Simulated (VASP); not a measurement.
# TiH2 (I4/mmm) in VASP: settings compared, part 2 of 2

VASP 6.6.1. Earlier steps stand in the parts before.

## (3) Relaxation of cell and atoms, PBEsol

File INCAR:

```
SYSTEM = TiH2
PREC     = Accurate       ! precision mode
ENCUT    = 600            ! plane-wave cutoff, eV
EDIFF    = 1E-7           ! SCF threshold, eV
ISMEAR   = 0              ! smearing method
SIGMA    = 0.1            ! smearing width, eV
LREAL    = .False.        ! projectors in reciprocal space
LASPH    = .True.         ! aspherical terms in the spheres
NELM     = 80             ! most SCF steps
ALGO     = Normal         ! electronic algorithm
ISIF     = 3              ! what is computed and relaxed
LWAVE    = .False.        ! write WAVECAR
LCHARG   = .False.        ! write CHGCAR
GGA      = PS             ! functional
IBRION   = 2              ! ionic algorithm
NSW      = 90             ! ionic steps
EDIFFG   = -0.005         ! ionic threshold
```

File KPOINTS:

```
Automatic mesh
0
Gamma
  6 6 6
  0 0 0
```

File POSCAR:

```
TiH2
1.0
   -1.6009650800      1.6009650800      2.0839143200
    1.6009650800     -1.6009650800      2.0839143200
    1.6009650800      1.6009650800     -2.0839143200
Ti H
1 2
Direct
    0.0000000000      0.0000000000      0.0000000000
    0.2500000000      0.7500000000      0.5000000000
    0.7500000000      0.2500000000      0.5000000000
```

Potentials or basis: VASP PAW PBE potentials, release 64 (Ti_sv, H).

Command:

```sh
$ cat potpaw_PBE.64/Ti_sv/POTCAR potpaw_PBE.64/H/POTCAR > POTCAR
$ mpirun -np 1 vasp_std > vasp.out
```

Run time: 1.9 min. Hardware: 1 thread of Intel Xeon Platinum 8259CL at 2.50GHz (Skylake/Cascade Lake), shared host; peak memory 0.17 GiB.

The run converged. Its results:

| Property | Result |
| --- | --- |
| Free energy | -16.6440 eV |
| Relaxed volume | 6.98 Å³/atom |
| Relaxed cell | a = 3.076 Å, b = 3.076 Å, c = 3.076 Å, α = 118.82°, β = 118.82°, γ = 92.06° |
| Space group after relaxing (to 0.05 Å) | I4/mmm (No. 139) |
| Energy gained by relaxing | 3.4 meV/atom |
| Ionic steps | 9 |
| Pressure after relaxing | 0.0 GPa |
| Band gap on the k mesh | none (metal or under the smearing width) |

Step by step:
```
step  energy change (eV)  largest force (eV/Å)  pressure (GPa)  volume (Å³)
   1              0.0000                0.0000           -3.22        21.37
   2             -0.0055                0.0000           -0.18        20.93
   3             -0.0056                0.0000            0.26        20.86
   4             -0.0063                0.0000            0.28        20.87
   5             -0.0083                0.0000            0.29        20.88
   6             -0.0102                0.0000            0.32        20.89
   7             -0.0102                0.0000            0.31        20.89
   8             -0.0101                0.0000           -0.53        21.01
   9             -0.0102                0.0000           -0.03        20.93
```

Final structure:
```cif
data_structure
_symmetry_space_group_name_H-M 'P 1'
_symmetry_Int_Tables_number 1
_cell_length_a 3.0761
_cell_length_b 3.0761
_cell_length_c 3.0761
_cell_angle_alpha 118.820
_cell_angle_beta 118.820
_cell_angle_gamma 92.056
_cell_volume 20.93
loop_
_atom_site_label
_atom_site_type_symbol
_atom_site_fract_x
_atom_site_fract_y
_atom_site_fract_z
_atom_site_occupancy
Ti1 Ti 0.00000 0.00000 0.00000 1
H1 H 0.25000 0.75000 0.50000 1
H2 H 0.75000 0.25000 0.50000 1
```

Levels at points of the mesh, in eV from the Fermi level:
```
           k point  band 4  band 5  band 6  band 7  band 8  band 9  band 10  band 11
(0.00, 0.00, 0.00)  -33.07  -10.65   -0.34   -0.34   -0.16    0.76     1.45     1.73
(0.50, 0.00, 0.00)  -33.13   -7.39   -5.11   -0.30   -0.02    2.36     2.49     5.05
(0.50, 0.50, 0.00)  -33.22   -5.92   -5.30   -3.15    2.43    2.54     2.65     7.26
(0.50, 0.50, 0.50)  -33.26   -6.25   -4.80   -3.10    2.53    2.56     2.56     7.48
```

Caveat: the k mesh is coarse (spacing up to 0.46 Å⁻¹), so the values aren't converged; the PAW data sets were made with another functional, which shifts forces and pressure a little.

## (4) Single point, PBEsol

File INCAR:

```
SYSTEM = TiH2
PREC     = Accurate       ! precision mode
ENCUT    = 520            ! plane-wave cutoff, eV
EDIFF    = 1E-7           ! SCF threshold, eV
ISMEAR   = 0              ! smearing method
SIGMA    = 0.1            ! smearing width, eV
LREAL    = .FALSE.        ! projectors in reciprocal space
LASPH    = .TRUE.         ! aspherical terms in the spheres
NELM     = 80             ! most SCF steps
ALGO     = Normal         ! electronic algorithm
ISIF     = 2              ! what is computed and relaxed
LWAVE    = .FALSE.        ! write WAVECAR
LCHARG   = .FALSE.        ! write CHGCAR
GGA      = PS             ! functional
```

File KPOINTS:

```
regular mesh
0
G
  18 18 18
  0 0 0
```

POSCAR is that of step 3.

Command:

```sh
$ cat potpaw_PBE.64/Ti_sv/POTCAR potpaw_PBE.64/H/POTCAR > POTCAR
$ mpirun -np 1 vasp_std > vasp.out
```

Run time: 97 s. Hardware: 1 thread of Intel Xeon Platinum 8259CL at 2.50GHz (Skylake/Cascade Lake), shared host; peak memory 0.24 GiB.

It converged, with:

```
Free energy            : -16.6395 eV
Pressure               : -3.4 GPa
Band gap on the k mesh : none (metal or under the smearing width)
```

Stress tensor (GPa, compression positive):
```
-3.51  0.00  0.00
 0.00 -3.51  0.00
 0.00  0.00 -3.07
```

Levels at points of the mesh, in eV from the Fermi level:
```
           k point  band 4  band 5  band 6  band 7  band 8  band 9  band 10  band 11
(0.00, 0.00, 0.00)  -33.12  -10.57   -0.39   -0.39    0.01    0.79     1.21     1.79
(0.50, 0.00, 0.00)  -33.16   -7.30   -5.10   -0.47    0.18    2.19     2.49     4.90
(0.50, 0.50, 0.00)  -33.24   -5.64   -5.51   -3.10    2.21    2.41     2.67     6.83
(0.50, 0.50, 0.50)  -33.32   -6.41   -4.35   -3.00    2.45    2.49     2.49     6.92
```

Caveat: the PAW data sets were made with another functional, which shifts forces and pressure a little.

## (5) Relaxation of cell and atoms, PBEsol

File INCAR:

```
SYSTEM = TiH2
PREC     = Accurate       ! precision mode
ENCUT    = 580            ! plane-wave cutoff, eV
EDIFF    = 1E-7           ! SCF threshold, eV
ISMEAR   = 0              ! smearing method
SIGMA    = 0.1            ! smearing width, eV
LREAL    = .False.        ! projectors in reciprocal space
LASPH    = .True.         ! aspherical terms in the spheres
NELM     = 80             ! most SCF steps
ALGO     = Normal         ! electronic algorithm
ISIF     = 3              ! what is computed and relaxed
LWAVE    = .False.        ! write WAVECAR
LCHARG   = .False.        ! write CHGCAR
GGA      = PS             ! functional
IBRION   = 2              ! ionic algorithm
NSW      = 90             ! ionic steps
EDIFFG   = -0.005         ! ionic threshold
```

File KPOINTS:

```
Automatic mesh
0
Gamma
  18 18 18
  0 0 0
```

POSCAR is that of step 4.

Potentials or basis: VASP PAW PBE potentials, release 64 (Ti, H).

Command:

```sh
$ cat potpaw_PBE.64/Ti/POTCAR potpaw_PBE.64/H/POTCAR > POTCAR
$ mpirun -np 1 vasp_std > vasp.out
```

It took 93 s on 1 thread of Intel Xeon Platinum 8259CL at 2.50GHz (Skylake/Cascade Lake), shared host; peak memory 0.23 GiB.

Results (log left out):

```
Free energy                            : -16.5253 eV
Relaxed volume                         : 7.00 Å³/atom
Relaxed cell                           : a = 3.059 Å, b = 3.059 Å, c = 3.059 Å, α = 117.32°, β = 117.32°, γ = 94.72°
Space group after relaxing (to 0.05 Å) : I4/mmm (No. 139)
Energy gained by relaxing              : 1.1 meV/atom
Ionic steps                            : 2
Pressure after relaxing                : 0.0 GPa
Band gap on the k mesh                 : none (metal or under the smearing width)
```

Stress tensor (GPa, compression positive):
```
 0.02  0.00  0.00
 0.00  0.02  0.00
 0.00  0.00 -0.08
```

Step by step:
```csv
step,energy change (eV),largest force (eV/Å),pressure (GPa),volume (Å³)
1,0.0000,0.0000,-2.78,21.37
2,-0.0034,0.0000,-0.01,20.99
```

Final structure:
```
CELL_PARAMETERS angstrom
-1.59114 1.59114 2.07223
1.59114 -1.59114 2.07223
1.59114 1.59114 -2.07223
ATOMIC_POSITIONS crystal
Ti 0.00000 0.00000 0.00000
H 0.25000 0.75000 0.50000
H 0.75000 0.25000 0.50000
```

Levels at points of the mesh, in eV from the Fermi level:
```
           k point  band 1  band 2  band 3  band 4  band 5  band 6  band 7
(0.00, 0.00, 0.00)  -10.62   -0.39   -0.39    0.00    1.07    1.23    1.80
(0.50, 0.00, 0.00)   -7.32   -5.06   -0.48    0.17    2.21    2.52    5.00
(0.50, 0.50, 0.00)   -5.68   -5.47   -3.12    2.23    2.44    2.69    7.00
(0.50, 0.50, 0.50)   -6.45   -4.28   -3.02    2.47    2.52    2.52    6.75
```

Caveat: the PAW data sets were made with another functional, which shifts forces and pressure a little.

## (6) Relaxation of cell and atoms, RPBE

Changes to INCAR since step 5:

```diff
@@ -2,3 +2,3 @@
 PREC     = Accurate       ! precision mode
-ENCUT    = 580            ! plane-wave cutoff, eV
+ENCUT    = 600            ! plane-wave cutoff, eV
 EDIFF    = 1E-7           ! SCF threshold, eV
@@ -13,3 +13,3 @@
 LCHARG   = .False.        ! write CHGCAR
-GGA      = PS             ! functional
+GGA      = RP             ! functional
 IBRION   = 2              ! ionic algorithm
```

KPOINTS is that of step 5.

POSCAR is that of step 5.

Potentials or basis: VASP PAW PBE potentials, release 64 (Ti_sv, H).

Command:

```sh
$ cat potpaw_PBE.64/Ti_sv/POTCAR potpaw_PBE.64/H/POTCAR > POTCAR
$ mpirun -np 1 vasp_std > vasp.out
```

Run time: 13 min. Hardware: 1 thread of Intel Xeon Platinum 8259CL at 2.50GHz (Skylake/Cascade Lake), shared host; peak memory 0.3 GiB.

It converged, with:

```
Free energy                            : -15.6051 eV
Relaxed volume                         : 7.35 Å³/atom
Relaxed cell                           : a = 3.115 Å, b = 3.115 Å, c = 3.115 Å, α = 117.69°, β = 117.69°, γ = 94.05°
Space group after relaxing (to 0.05 Å) : I4/mmm (No. 139)
Energy gained by relaxing              : 3.1 meV/atom
Ionic steps                            : 7
Pressure after relaxing                : 0.0 GPa
Band gap on the k mesh                 : none (metal or under the smearing width)
```

The path:
```
step  energy change (eV)  largest force (eV/Å)  pressure (GPa)  volume (Å³)
   1              0.0000                0.0000            4.35        21.37
   2             -0.0088                0.0000            0.39        21.97
   3             -0.0088                0.0000           -0.01        22.03
   4             -0.0089                0.0000           -0.01        22.04
   5             -0.0091                0.0000            0.00        22.04
   6             -0.0092                0.0000            0.00        22.05
   7             -0.0092                0.0000            0.00        22.05
```

Final structure:
```xyz
3
Lattice="-1.6113 1.6113 2.1232 1.6113 -1.6113 2.1232 1.6113 1.6113 -2.1232" Properties=species:S:1:pos:R:3 pbc="T T T"
Ti    0.0000    0.0000    0.0000
H     1.6113    0.0000    1.0616
H     0.0000    1.6113    1.0616
```

Levels at points of the mesh, in eV from the Fermi level:
```
           k point  band 4  band 5  band 6  band 7  band 8  band 9  band 10  band 11
(0.00, 0.00, 0.00)  -33.46  -10.49   -0.36   -0.36    0.00    0.42     1.17     1.66
(0.50, 0.00, 0.00)  -33.50   -7.26   -5.23   -0.42    0.13    2.09     2.31     4.63
(0.50, 0.50, 0.00)  -33.56   -5.67   -5.61   -2.98    2.14    2.27     2.49     6.59
(0.50, 0.50, 0.50)  -33.62   -6.30   -4.65   -2.87    2.27    2.34     2.34     6.89
```

Caveat: the PAW data sets were made with another functional, which shifts forces and pressure a little.

## (7) Overview

```tsv
task	level	potentials or basis	cell	k mesh	cutoff (eV)	mesh quality	gap on the mesh (eV)	pressure (GPa)	relaxed volume (Å³/atom)
relaxation of cell and atoms	PBEsol	VASP PAW PBE potentials, release 64 (Ti_sv, H)	relaxed	6 × 6 × 6	600	coarse	none	0.0	6.98
single point	PBEsol	VASP PAW PBE potentials, release 64 (Ti_sv, H)	as given	18 × 18 × 18	520	not flagged	none	-3.4	-
relaxation of cell and atoms	PBEsol	VASP PAW PBE potentials, release 64 (Ti, H)	relaxed	18 × 18 × 18	580	not flagged	none	0.0	7.00
relaxation of cell and atoms	RPBE	VASP PAW PBE potentials, release 64 (Ti_sv, H)	relaxed	18 × 18 × 18	600	not flagged	none	0.0	7.35
```

Alike in all rows: no spin polarisation; smearing gaussian 0.1 eV.

Caveats: some runs use coarse meshes; the PAW data sets were made with another functional, which shifts forces and pressure a little.

Absolute energies hang on the potentials; compare differences alone.
